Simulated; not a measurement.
How far is PAW off for CuPd?

```xyz
2
Lattice="2.9880 0.0000 0.0000 0.0000 2.9880 0.0000 0.0000 0.0000 2.9880" Properties=species:S:1:pos:R:3 pbc="T T T"
Cu    0.0000    0.0000    0.0000
Pd    1.4940    1.4940    1.4940
```

Atoms are numbered in the order listed.

The cell is COD entry 9008813, as deposited and not checked against the literature; nothing was relaxed.

Spin polarisation is left out, and whether a magnetic state lies lower isn't shown here.

All numbers are computed: DFT, PBE, PAW with the program's default frozen-core files, scalar-relativistic; DFT, PBE, all-electron PAW with datasets made for the crystal, scalar-relativistic; DFT, PBE, all-electron LAPW, scalar-relativistic.

For PAW: a Γ-centred 14×14×14 k mesh, Fermi–Dirac smearing of 0.05 eV, cutoff 420 eV, no spin polarisation. The crystal-made all-electron datasets (AE datasets) take a cutoff of 300 eV at this cell. LAPW targets a basis error of 0.25 meV/atom. The runs share mesh, smearing and spin set-up. Plane-wave (PAW) pressures include the program's estimate of the Pulay term.

Stress and pressure are positive in compression.

Levels count from the Fermi level.

```
                      quantity     PAW  AE datasets    LAPW
                pressure (GPa)       ?         4.34    4.34
highest filled level at Γ (eV)  -0.122       -0.121  -0.121
  lowest empty level at Γ (eV)   8.950        8.952   8.952
highest filled level at M (eV)  -0.256       -0.256  -0.255
  lowest empty level at M (eV)   0.032        0.032   0.032
highest filled level at X (eV)  -0.588       -0.588  -0.588
  lowest empty level at X (eV)   1.112        1.111   1.112
```

Question: Give the missing entry: row "pressure (GPa)", column "PAW".

Answer: 4.40.

Timing: 3 timed runs behind this (inputs of 2 atoms) needed 16 to 60 s of wall time each, on one thread (processor not recorded). The program was a development build.
